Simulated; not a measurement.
# In3Pt2: tuning --kpoint-batch

Aim: find the choice of --kpoint-batch that runs In3Pt2 fastest, at PBE. This setting moves, with any that are tied to it; all else stays.

Program: an electronic-structure code. These are calculated values, not measurements. Logs are shortened: lines on timing, memory, paths and dates and some standing lists are left out, and cuts for length are marked.

### Step 1. The structure

The cell holds a slab with vacuum, 10 atoms: a = 4.572 Å, b = 4.572 Å, c = 24.476 Å, α = 90.00°, β = 90.00°, γ = 120.00°.

### Step 2. With --kpoint-batch 1

input.yaml reads:

```yaml
crystal:
  lattice:
    - [4.5722574068, 0.0, 0.0]
    - [-2.2861287034, 3.9596910669, 0.0]
    - [0.0, 0.0, 24.4762056313]
  atoms:
    - { symbol: In, position: [0.33333333, 0.66666666, 0.3064200437] }
    - { symbol: Pt, position: [0.66666667, 0.33333334, 0.3489885467] }
    - { symbol: In, position: [0.0, 0.0, 0.3860857722] }
    - { symbol: Pt, position: [0.33333333, 0.66666666, 0.4231829976] }
    - { symbol: In, position: [0.66666667, 0.33333334, 0.4657515006] }
    - { symbol: In, position: [0.33333333, 0.66666666, 0.5342484994] }
    - { symbol: Pt, position: [0.66666667, 0.33333334, 0.5768170024] }
    - { symbol: In, position: [0.0, 0.0, 0.6139142278] }
    - { symbol: Pt, position: [0.33333333, 0.66666666, 0.6510114533] }
    - { symbol: In, position: [0.66666667, 0.33333334, 0.6935799563] }
hamiltonian:
  xc: pbe
  pseudopotentials: { kind: paw, level: accurate }
kpoints:
  mp_grid: { grid: [5, 5, 1] }
scf:
  occupations: { method: fermi_dirac, width: 0.05 }
output:
  forces: true
  eigenvalues: true
```

Potentials or basis: built-in PAW earlier set.

The run is started by

```console
$ dft run input.yaml --threads 8 --pin off --max-ram 65536MiB --backend cpu --events-out ev --progress --plain --runs-dir out --kpoint-batch 1
```

Wall time 14 s (8 threads of Arm Neoverse N1, host not shared); peak memory 3.8 GiB.

Results (log left out):

* Free energy: -104012.3414 eV
* Largest force: 0.380 eV/Å
* Band gap on the k mesh: none (metal or under the smearing width)

### Step 3. With --kpoint-batch 2

input.yaml is that of step 2.

Potentials or basis: built-in PAW earlier set.

The run is started by

```console
$ dft run input.yaml --threads 8 --pin off --max-ram 65536MiB --backend cpu --events-out ev --progress --plain --runs-dir out --kpoint-batch 2
```

It took 26 s on 8 threads of Arm Neoverse N1, host not shared; peak memory 4.4 GiB.

The run converged. Its results:

- Free energy: -104012.3414 eV
- Largest force: 0.380 eV/Å
- Band gap on the k mesh: none (metal or under the smearing width)

### Step 4. With --kpoint-batch 4

input.yaml is that of step 3.

The run is started by

```console
$ dft run input.yaml --threads 8 --pin off --max-ram 65536MiB --backend cpu --events-out ev --progress --plain --runs-dir out --kpoint-batch 4
```

Run time: 26 s. Hardware: 8 threads of Arm Neoverse N1, host not shared; peak memory 4.5 GiB.

Results (log left out):

```yaml
Free_energy: -104012.3414 eV
Largest_force: 0.380 eV/Å
Band_gap_on_the_k_mesh: none (metal or under the smearing width)
```

### Step 5. With --kpoint-batch 8

input.yaml is that of step 4.

Potentials or basis: built-in PAW earlier set.

The run is started by

```console
$ dft run input.yaml --threads 8 --pin off --max-ram 65536MiB --backend cpu --events-out ev --progress --plain --runs-dir out --kpoint-batch 8
```

Standard output:

```text
Warning: RAYON_NUM_THREADS=56 ignored (pool sized by the plan → 8); use --threads N
Engine: dft, aarch64-unknown-linux-gnu
Pseudopotentials: kind: paw, level: accurate
Pseudopotential: In, paw, valence charge 21, recommended cutoff 620 eV (normal), In.paw#accurate
Pseudopotential: Pt, paw, valence charge 18, recommended cutoff 900 eV (high), Pt.paw
Functional definition: PBE
  parameter kappa = 0.804
  parameter beta = 0.06672455060314922
  exchange = pbe_x(kappa = kappa, mu = beta*pi^2/3)
  correlation = pbe_c(beta = beta)
Crystal: 10 atoms, lattice volume = 443.135 Å³
Basis set: ecut = 900 eV, 27215 PW (Γ), exchange–correlation on 90×90×480 points (8 copies of the dense FFT grid, shifted against one another)
Bands: 119, of which v1, the nominal top of the filled ones, is band 99 counted from 1 (98 counted from 0)
Symmetry: 12 space group operations
Space group: P-3m1 (ITA 164), of the structure as read, at distance tolerance 7.6e-5 Å
k-points: 5 of 25
Non-local potential: In, projectors of the file, l = 0: 3, l = 1: 3, l = 2: 3, l = 3: 2
Non-local potential: Pt, projectors of the file, l = 0: 2, l = 1: 2, l = 2: 2, l = 3: 2
PAW form: soft (Blöchl's): semilocal exchange-correlation on the pseudo side does not see the compensation charge
[... 20 lines left out ...]
Harris-Foulkes:  -104012.341412 eV  (|F-HF|=6.81e-9)
Internal energy: -104012.300443 eV  (E = F + TS)
E sigma→0 (E₀):  -104012.320928 eV
Entropy (-TS):   -0.040969 eV (-4.097 meV/atom)
Fermi energy:    5.428039 eV
--- Per-component energies (eV) ---
  E_band       = -6100.438005
  E_kinetic    = 5797.840534
  E_local      = -286967.962510  (includes V_loc(G=0)·N_el)
  E_nonlocal   = 11139.252048
  E_hartree    = 135974.848078
  E_xc         = -5216.403120
  E_vxc        = -2589.119451  (∫ρ·V_xc dr)
  E_paw        = -60574.487175  (= ΣΔE_a, less E_core_relax)
  E_vpaw       = -5430.115705  (= ΣTr[D̂ρ^β], less what the cores' own moments, if any, meet on the grid)
  E_core_relax = -0.000250  (the energy of the cores' relaxation)
  E_aug_tail   = 0.000152  (compensation charges beyond the density's cutoff)
  E_ewald      = 95834.611800
  E_smearing   = -0.040969  (= −TS)
  E_closure    = 0.000000  (closes the sum)
  Σ components = -104012.341412   (vs F -104012.341412, Δ=0.00e0)
--- Forces (eV/Å), atoms counted from 1 ---
  atom   1  In     0.00000000     0.00000000    -0.07955014
  atom   2  Pt    -0.00000000     0.00000000    -0.28921840
  atom   3  In    -0.00000000    -0.00000000    -0.20834603
  atom   4  Pt     0.00000000     0.00000000     0.37960957
  atom   5  In     0.00000000     0.00000000    -0.29956192
  atom   6  In     0.00000000    -0.00000000     0.29956192
  atom   7  Pt    -0.00000000    -0.00000000    -0.37960957
  atom   8  In     0.00000000     0.00000000     0.20834603
  atom   9  Pt     0.00000000    -0.00000000     0.28921840
  atom  10  In     0.00000000    -0.00000000     0.07955014
  max |Σ_I F_I| component: 2.31e-18 eV/Å
--- Band table (eV; the first three rows and the last of 5) ---
  k-point 0: bands = ["-110.0799", "-110.0792", "-110.0586", "-110.0586", "-109.8392", "-109.8392", "-92.9400", "-92.9399", "-92.7949", "-92.7949", "-68.5915", "-68.5915", "-68.5733", "-68.5733", "-68.5685", "-68.5685", "-68.5312", "-68.5276", "-68.5104", "-68.5104", "-68.5104", "-68.5104", "-68.3651", "-68.3651", "-68.2869", "-68.2869", "-68.2869", "-68.2869", "-47.1401", "-47.1399", "-47.1216", "-47.1216", "-47.1216", "-47.1216", "-46.9816", "-46.9816", "-46.9816", "-46.9816", "-46.9302", "-46.9302", "-9.4790", "-9.4790", "-9.3616", "-9.3363", "-9.3363", "-9.3087", "-9.3087", "-9.2737", "-9.2453", "-9.2453", "-9.2081", "-9.1913", "-9.1913", "-9.1722", "-9.1722", "-9.0831", "-9.0679", "-9.0679", "-8.9605", "-8.9605", "-8.9556", "-8.9519", "-8.8944", "-8.8944", "-8.8851", "-8.8851", "-8.8139", "-8.8139", "-8.7951", "-8.7951", "-4.6135", "-4.0147", "-2.1390", "-1.0684", "0.3364", "0.7456", "0.7456", "0.8816", "0.8816", "1.5839", "1.5839", "1.6880", "1.6880", "2.1938", "2.2073", "2.5477", "2.5477", "2.6068", "2.8095", "2.8095", "3.3102", "3.3102", "3.3335", "3.3335", "3.8530", "5.3324", "6.7264", "7.1596", "7.4612", "7.4612", "7.6445", "8.2618", "8.7733", "8.8246", "8.8246", "8.9663", "8.9663", "9.2651", "9.3096", "9.3096", "9.4497", "9.6574", "10.2472", "10.2472", "10.3072", "10.3072", "10.5258", "10.9425", "11.1324"]
  k-point 1: bands = ["-110.0798", "-110.0792", "-110.0586", "-110.0586", "-109.8392", "-109.8392", "-92.9400", "-92.9399", "-92.7949", "-92.7949", "-68.5915", "-68.5915", "-68.5734", "-68.5730", "-68.5689", "-68.5684", "-68.5309", "-68.5279", "-68.5104", "-68.5104", "-68.5103", "-68.5103", "-68.3651", "-68.3651", "-68.2869", "-68.2869", "-68.2869", "-68.2869", "-47.1403", "-47.1401", "-47.1219", "-47.1219", "-47.1218", "-47.1217", "-46.9816", "-46.9816", "-46.9815", "-46.9815", "-46.9300", "-46.9300", "-9.4637", "-9.4313", "-9.3734", "-9.3389", "-9.3092", "-9.2986", "-9.2895", "-9.2726", "-9.2571", "-9.2361", "-9.2002", "-9.1902", "-9.1844", "-9.1751", "-9.1704", "-9.0971", "-9.0866", "-9.0698", "-8.9938", "-8.9613", "-8.9548", "-8.9512", "-8.9016", "-8.8971", "-8.8935", "-8.8859", "-8.8346", "-8.8265", "-8.8125", "-8.7952", "-4.1659", "-3.5490", "-1.7660", "-0.7510", "0.0352", "0.2317", "0.8968", "0.9759", "1.1258", "1.4522", "1.4728", "1.6030", "1.7194", "2.1611", "2.4306", "2.4472", "2.4743", "2.6281", "2.7299", "2.7432", "3.0557", "3.1699", "3.1798", "3.2949", "4.0485", "4.7203", "5.4274", "5.7978", "6.0668", "6.3425", "6.9223", "7.1926", "7.3767", "8.0101", "8.2116", "8.5307", "8.7764", "9.5299", "9.6474", "9.7567", "9.8209", "9.9405", "10.5788", "10.6912", "11.0814", "11.1353", "11.5410", "11.6472", "11.8296"]
  k-point 2: bands = ["-110.0797", "-110.0794", "-110.0586", "-110.0586", "-109.8392", "-109.8392", "-92.9399", "-92.9399", "-92.7950", "-92.7950", "-68.5915", "-68.5915", "-68.5736", "-68.5723", "-68.5697", "-68.5682", "-68.5302", "-68.5286", "-68.5104", "-68.5104", "-68.5103", "-68.5103", "-68.3651", "-68.3651", "-68.2869", "-68.2869", "-68.2869", "-68.2869", "-47.1405", "-47.1404", "-47.1223", "-47.1222", "-47.1219", "-47.1219", "-46.9817", "-46.9817", "-46.9814", "-46.9814", "-46.9298", "-46.9298", "-9.4376", "-9.4146", "-9.3253", "-9.3138", "-9.2870", "-9.2718", "-9.2421", "-9.2399", "-9.2200", "-9.2163", "-9.1954", "-9.1947", "-9.1897", "-9.1707", "-9.1672", "-9.1587", "-9.1362", "-9.0950", "-9.0659", "-8.9633", "-8.9590", "-8.9568", "-8.9272", "-8.9260", "-8.9012", "-8.8876", "-8.8577", "-8.8574", "-8.8102", "-8.7951", "-2.9113", "-2.2560", "-1.2060", "-0.7569", "-0.6018", "-0.3739", "0.4931", "1.0454", "1.4450", "1.4456", "1.5471", "1.7525", "1.8991", "1.9071", "2.2137", "2.3046", "2.4393", "2.4556", "2.5376", "2.6644", "2.9737", "3.0715", "3.1428", "3.2746", "3.3471", "3.6183", "4.3602", "4.4768", "4.5179", "5.3155", "5.5262", "6.1178", "7.3343", "7.6452", "8.0487", "8.3435", "8.7458", "9.2846", "9.3843", "9.8116", "10.0880", "10.5749", "10.9458", "11.1505", "11.6332", "11.9217", "12.3568", "12.4603", "12.7557"]
  k-point 4: bands = ["-110.0796", "-110.0795", "-110.0586", "-110.0586", "-109.8392", "-109.8392", "-92.9399", "-92.9399", "-92.7950", "-92.7950", "-68.5916", "-68.5915", "-68.5737", "-68.5717", "-68.5704", "-68.5680", "-68.5297", "-68.5290", "-68.5104", "-68.5104", "-68.5103", "-68.5103", "-68.3651", "-68.3651", "-68.2869", "-68.2869", "-68.2869", "-68.2869", "-47.1405", "-47.1404", "-47.1224", "-47.1224", "-47.1220", "-47.1220", "-46.9816", "-46.9816", "-46.9814", "-46.9814", "-46.9297", "-46.9297", "-9.4068", "-9.3784", "-9.3197", "-9.3163", "-9.2964", "-9.2636", "-9.2496", "-9.2393", "-9.2313", "-9.2263", "-9.2054", "-9.1925", "-9.1891", "-9.1714", "-9.1619", "-9.1484", "-9.0986", "-9.0857", "-9.0830", "-8.9803", "-8.9607", "-8.9588", "-8.9346", "-8.9332", "-8.9090", "-8.9041", "-8.8630", "-8.8625", "-8.8165", "-8.8127", "-1.9736", "-1.5164", "-1.2429", "-1.0819", "-0.6831", "-0.3020", "0.5136", "0.6049", "1.1443", "1.1867", "1.3650", "1.7601", "1.9313", "1.9871", "2.1255", "2.3114", "2.4755", "2.5766", "2.6516", "2.6792", "2.7528", "2.8329", "3.0664", "3.0777", "3.2848", "3.3498", "3.8068", "3.9350", "4.3731", "4.9495", "5.6151", "6.1050", "6.3590", "6.9966", "8.5098", "8.8776", "9.1471", "9.7883", "10.0648", "10.4623", "10.5462", "11.1486", "11.2428", "11.8928", "12.0389", "12.1762", "12.2152", "12.4803", "12.5077"]
```

Wall time 26 s (8 threads of Arm Neoverse N1, host not shared); peak memory 4.5 GiB.

Results:

```
Free energy            : -104012.3414 eV
Largest force          : 0.380 eV/Å
Band gap on the k mesh : none (metal or under the smearing width)
```

### Step 6. Summary

| --kpoint-batch | energy less the last converged row (meV/atom) | SCF cycles | wall time (s) | peak memory (GiB) |
| --- | --- | --- | --- | --- |
| 1 | 0.00 | 9 | 14 | 3.8 |
| 2 | 0.00 | 9 | 26 | 4.4 |
| 4 | 0.00 | 9 | 26 | 4.5 |
| 8 | 0.00 | 9 | 26 | 4.5 |

Fastest here: 1 (14 s); slowest of those that converged: 4 (26 s). These are single runs, one after another on one machine, so differences under about a fifth mean little.
